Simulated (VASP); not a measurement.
# InP (P6_3mc) in VASP: single point with PBEsol

Aim: the single point of InP with PBEsol.

Program: VASP 6.6.1. These are calculated values, not measurements. Logs are shortened: lines on timing, memory, paths and dates and some standing lists are left out, and cuts for length are marked.

## (1) Starting point

The structure is hexagonal, space group P6_3mc (No. 186). Conventional cell: a = 4.149 Å, b = 4.149 Å, c = 6.810 Å, α = 90.00°, β = 90.00°, γ = 120.00°. In (site symmetry 3m) is surrounded by 4 P at 2.54 to 2.55 Å. Around P (site symmetry 3m) lie 4 In at 2.54 to 2.55 Å.

Measurements of this composition are mostly on another form, of space group No. 216.

## (2) Single point, PBEsol, non-collinear spin, zero start, spin-orbit coupling

Contents of INCAR:

```
SYSTEM = InP
PREC     = Accurate       ! precision mode
ENCUT    = 520            ! plane-wave cutoff, eV
EDIFF    = 1E-6           ! SCF threshold, eV
ISMEAR   = 0              ! smearing method
SIGMA    = 0.02           ! smearing width, eV
LREAL    = .False.        ! projectors in reciprocal space
LASPH    = .True.         ! aspherical terms in the spheres
NELM     = 100            ! most SCF steps
ALGO     = Normal         ! electronic algorithm
ISIF     = 2              ! what is computed and relaxed
LWAVE    = .False.        ! write WAVECAR
LCHARG   = .False.        ! write CHGCAR
MAGMOM   = 0 0 0 0 0 0 0 0 0 0 0 0 ! initial moments
LORBIT   = 11             ! projections on sites
LSORBIT  = .True.         ! spin-orbit coupling
GGA_COMPAT= .False.      
GGA      = PS             ! functional
```

Contents of KPOINTS:

```
Automatic mesh
0
Gamma
  12 12 6
  0 0 0
```

Contents of POSCAR:

```
InP
1.0
    4.1493500000      0.0000000000      0.0000000000
   -2.0746700000      3.5934400000      0.0000000000
    0.0000000000      0.0000000000      6.8104200000
In P
2 2
Direct
    0.6666700000      0.3333300000      0.5001700000
    0.3333300000      0.6666700000      0.0001700000
    0.6666700000      0.3333300000      0.8748300000
    0.3333300000      0.6666700000      0.3748300000
```

Potentials or basis: VASP PAW PBE potentials, release 64 (In_d, P).

Command:

```
$ cat potpaw_PBE.64/In_d/POTCAR potpaw_PBE.64/P/POTCAR > POTCAR
$ mpirun -np 1 vasp_ncl > vasp.out
```

OUTCAR:

```text
SYSTEM = InP
   PREC = Accurate
   ENCUT = 520
   EDIFF = 1E-6
   ISMEAR = 0
   LREAL = .False.
   LASPH = .True.
   NELM = 100
   ISIF = 2
   LORBIT = 11
   LSORBIT = .True.
   GGA = PS

 ion  position               nearest neighbor table
   1  0.667  0.333  0.500-   4 2.54   4 2.54   4 2.54   3 2.55
   2  0.333  0.667  0.000-   3 2.54   3 2.54   3 2.54   4 2.55
   3  0.667  0.333  0.875-   2 2.54   2 2.54   2 2.54   1 2.55
   4  0.333  0.667  0.375-   1 2.54   1 2.54   1 2.54   2 2.55

  LATTYP: Found a hexagonal cell.
 ALAT       =     4.1493500000
 C/A-ratio  =     1.6413221348

  Lattice vectors:

 A1 = (   4.1493500000,   0.0000000000,   0.0000000000)
 A2 = (  -2.0746700000,   3.5934400000,   0.0000000000)
 A3 = (   0.0000000000,   0.0000000000,   6.8104200000)

Analysis of symmetry for initial positions (statically):
=====================================================================
 Subroutine PRICEL returns:
 Original cell was already a primitive cell.

 Routine SETGRP: Setting up the symmetry group for a
 hexagonal supercell.

 Subroutine GETGRP returns: Found  4 space group operations
 (whereof  2 operations were pure point group operations)
 out of a pool of 24 trial point group operations.

The static configuration has the point symmetry C_1h.
 The point group associated with its full space group is C_2v.

Analysis of symmetry for dynamics (positions and initial velocities):
=====================================================================
 Subroutine PRICEL returns:
 Original cell was already a primitive cell.

 Routine SETGRP: Setting up the symmetry group for a
 hexagonal supercell.

 Subroutine GETGRP returns: Found  4 space group operations
 (whereof  2 operations were pure point group operations)
 out of a pool of 24 trial point group operations.

The dynamic configuration has the point symmetry C_1h.
 The point group associated with its full space group is C_2v.

Analysis of structural, dynamic, and magnetic symmetry:
=====================================================================
 Subroutine PRICEL returns:
 Original cell was already a primitive cell.

 Routine SETGRP: Setting up the symmetry group for a
 hexagonal supercell.

 Subroutine GETGRP returns: Found  4 space group operations
 (whereof  2 operations were pure point group operations)
 out of a pool of 24 trial point group operations.

The overall configuration has the point symmetry C_1h.
 The point group associated with its full space group is C_2v.

 Subroutine INISYM returns: Found  4 space group operations
 (whereof  2 operations are pure point group operations),
 and found     1 'primitive' translations

----------------------------------------------------------------------------------------

                                     Primitive cell

  volume of cell :     101.5464

  direct lattice vectors                    reciprocal lattice vectors
     4.149350000  0.000000000  0.000000000     0.241001603  0.139142102  0.000000000
    -2.074670000  3.593440000  0.000000000     0.000000000  0.278284875  0.000000000
     0.000000000  0.000000000  6.810420000     0.000000000  0.000000000  0.146833822

  length of vectors
     4.149350000  4.149345327  6.810420000     0.278284561  0.278284875  0.146833822

  position of ions in fractional coordinates (direct lattice)
     0.666670000  0.333330000  0.500170000
     0.333330000  0.666670000  0.000170000
     0.666670000  0.333330000  0.874830000
     0.333330000  0.666670000  0.374830000

  ion indices of the primitive-cell ions
   primitive index   ion index
                 1           1
                 2           2
                 3           3
[... 90 lines left out ...]
   IALGO  =     38    algorithm
   IMIX   =      4    mixing-type and parameters
     AMIX     =   0.40;   BMIX     =  1.00
     AMIX_MAG =   1.60;   BMIX_MAG =  1.00
  volume/ion in A,a.u.               =      25.39       171.32
  Fermi-wavevector in a.u.,A,eV,Ry     =   1.158655  2.189541 18.265574  1.342482
  Thomas-Fermi vector in A             =   2.295255
   LORBIT       =     11    0 simple, 1 ext, 2 COOP (PROOUT), +10 PAW based schemes
   GGA     = PS    functional components
   LHFCALC =     F    Hartree Fock is set to
   AEXX    =    0.0000 exact exchange contribution
   IVDW    =     0    specifies the selected vdW correction
   LEPSILON=     F    determine dielectric tensor
   LRPA    =     F    only Hartree local field effects (RPA)
 Gauss-broadening in eV      SIGMA  =   0.02
  energy-cutoff  :      520.00
  volume of cell :      101.55
 maximum number of plane-waves:      5548
   NGX = 15   NGY = 15   NGZ = 25

 number of electron      36.0000004 magnetization      -0.0000000     -0.0000000     -0.0000000

 number of electron      36.0000004 magnetization       0.0000000      0.0000000      0.0000000

 number of electron      36.0000004 magnetization      -0.0000000      0.0000000      0.0000000

 number of electron      36.0000004 magnetization      -0.0000000      0.0000000     -0.0000000

 Free energy of the ion-electron system (eV)
  ---------------------------------------------------
  ext. energy  EPLUGINS =         0.00000000
  ---------------------------------------------------
  free energy    TOTEN  =       -18.36731984 eV

  energy without entropy =      -18.36731984  energy(sigma->0) =      -18.36731984

 E-fermi :   5.1584     XC(G=0):  -9.4340

 val. band max:        5.0681971453   @ k =   0.0000   0.0000   0.0000
 cond. band min:       5.6738851408   @ k =   0.0000   0.0000   0.0000
 fundamental gap:      0.6056879955
 Fermi energy:         5.1584057019

 k-point     1 :       0.0000    0.0000    0.0000
  band No.  band energies     occupation
      1      -9.6091      1.00000
      2      -9.6091      1.00000
      3      -9.5878      1.00000
      4      -9.5878      1.00000
      5      -9.5837      1.00000
      6      -9.5837      1.00000
[... 1117 lines left out ...]
     43       9.6413      0.00000
     44       9.7635      0.00000

 [... further k-points ...]

------------------------ aborting loop because EDIFF is reached ----------------------------------------

  FORCE on cell =-STRESS in cart. coord.  units (eV):
  Direction    XX          YY          ZZ          XY          YZ          ZX
  --------------------------------------------------------------------------------------
  -------------------------------------------------------------------------------------
  Total       -0.0503817     -0.0497352     -0.0499459      0.0005597      0.0000000      0.0000000
  in kB       -0.7949117     -0.7847122     -0.7880354      0.0088310      0.0000000      0.0000000
  external PRESSURE =      -0.7892198 kB  Pullay stress =       0.0000000 kB

 VOLUME and BASIS-vectors are now :
 -----------------------------------------------------------------------------
  energy-cutoff  :      520.00
  volume of cell :      101.55
      direct lattice vectors                 reciprocal lattice vectors
     4.149350000  0.000000000  0.000000000     0.241001603  0.139142102  0.000000000
    -2.074670000  3.593440000  0.000000000     0.000000000  0.278284875  0.000000000
     0.000000000  0.000000000  6.810420000     0.000000000  0.000000000  0.146833822

 POSITION                                       TOTAL-FORCE (eV/Angst)
 -----------------------------------------------------------------------------------
      2.07470      1.19780      3.40637        -0.000300      0.000173      0.002536
     -0.00002      2.39564      0.00116         0.000300     -0.000173      0.002536
      2.07470      1.19780      5.95796        -0.000316      0.000182     -0.002536
     -0.00002      2.39564      2.55275         0.000316     -0.000182     -0.002536
 -----------------------------------------------------------------------------------
    total drift:                                0.000000      0.000000     -0.000065

  FREE ENERGIE OF THE ION-ELECTRON SYSTEM (eV)
  ---------------------------------------------------
  free  energy   TOTEN  =       -18.3673198400 eV

  energy  without entropy=      -18.3673198400  energy(sigma->0) =      -18.36731984

 Spin-Orbit-Coupling matrix elements

 Ion:    1  E_soc:     -0.0718472
 l=   1
     0.0000000    -0.0054304    -0.0054623
    -0.0054304     0.0000000    -0.0054303
    -0.0054623    -0.0054303     0.0000000
 l=   2
     0.0000000    -0.0012986     0.0000000    -0.0012986    -0.0052525
    -0.0012986     0.0000000    -0.0039344    -0.0012850    -0.0012986
     0.0000000    -0.0039344     0.0000000    -0.0039344     0.0000000
    -0.0012986    -0.0012850    -0.0039344     0.0000000    -0.0012986
    -0.0052525    -0.0012986     0.0000000    -0.0012986     0.0000000
 l=   3
     0.0000000     0.0000000     0.0000000     0.0000000     0.0000000     0.0000000     0.0000000
     0.0000000     0.0000000     0.0000000     0.0000000     0.0000000     0.0000000     0.0000000
     0.0000000     0.0000000     0.0000000     0.0000000     0.0000000     0.0000000     0.0000000
     0.0000000     0.0000000     0.0000000     0.0000000     0.0000000     0.0000000     0.0000000
[... 49 lines left out ...]
 l=   2
     0.0000000     0.0000000     0.0000000     0.0000000     0.0000000
     0.0000000     0.0000000     0.0000000     0.0000000     0.0000000
     0.0000000     0.0000000     0.0000000     0.0000000     0.0000000
     0.0000000     0.0000000     0.0000000     0.0000000     0.0000000
     0.0000000     0.0000000     0.0000000     0.0000000     0.0000000
 l=   3
     0.0000000     0.0000000     0.0000000     0.0000000     0.0000000     0.0000000     0.0000000
     0.0000000     0.0000000     0.0000000     0.0000000     0.0000000     0.0000000     0.0000000
     0.0000000     0.0000000     0.0000000     0.0000000     0.0000000     0.0000000     0.0000000
     0.0000000     0.0000000     0.0000000     0.0000000     0.0000000     0.0000000     0.0000000
     0.0000000     0.0000000     0.0000000     0.0000000     0.0000000     0.0000000     0.0000000
     0.0000000     0.0000000     0.0000000     0.0000000     0.0000000     0.0000000     0.0000000
     0.0000000     0.0000000     0.0000000     0.0000000     0.0000000     0.0000000     0.0000000

 total charge

# of ion       s       p       d       tot
------------------------------------------
    1        0.827   0.766   9.900  11.493
    2        0.827   0.766   9.900  11.493
    3        1.028   1.474   0.000   2.502
    4        1.028   1.474   0.000   2.502
--------------------------------------------------
tot          3.709   4.481  19.800  27.990

 magnetization (x)

# of ion       s       p       d       tot
------------------------------------------
    1        0.000   0.000  -0.000   0.000
    2       -0.000  -0.000   0.000  -0.000
    3       -0.000  -0.000   0.000  -0.000
    4        0.000   0.000   0.000   0.000
--------------------------------------------------
tot         -0.000   0.000   0.000  -0.000

 magnetization (y)

# of ion       s       p       d       tot
------------------------------------------
    1        0.000   0.000  -0.000   0.000
    2       -0.000  -0.000   0.000  -0.000
    3       -0.000  -0.000   0.000  -0.000
    4        0.000   0.000   0.000   0.000
--------------------------------------------------
tot         -0.000   0.000  -0.000  -0.000

 magnetization (z)

# of ion       s       p       d       tot
------------------------------------------
    1        0.000   0.000   0.000   0.000
    2        0.000   0.000   0.000   0.000
    3        0.000   0.000   0.000   0.000
    4        0.000   0.000   0.000   0.000
--------------------------------------------------
tot          0.000   0.000   0.000   0.000
```

It took 38 min on 1 thread of Intel Xeon Platinum 8488C (Sapphire Rapids), shared host; peak memory 1.5 GiB.

What came out:

```
Free energy                                           : -18.3673 eV
Pressure                                              : -0.1 GPa
Net moment                                            : 0.00 μB per cell
Valence electrons inside the program's atomic spheres : In 11.49; P 2.50
```

Forces in eV/Å, atoms in the order of the input:
```
In   0.000  0.000  0.003
In   0.000  0.000  0.003
P    0.000  0.000 -0.003
P    0.000  0.000 -0.003
```

Moments on the atoms (μB; x, y, z):
```
In  0.00 0.00 0.00
In  0.00 0.00 0.00
P   0.00 0.00 0.00
P   0.00 0.00 0.00
```

Caveat: the PAW data sets were made with another functional, which shifts forces and pressure a little.
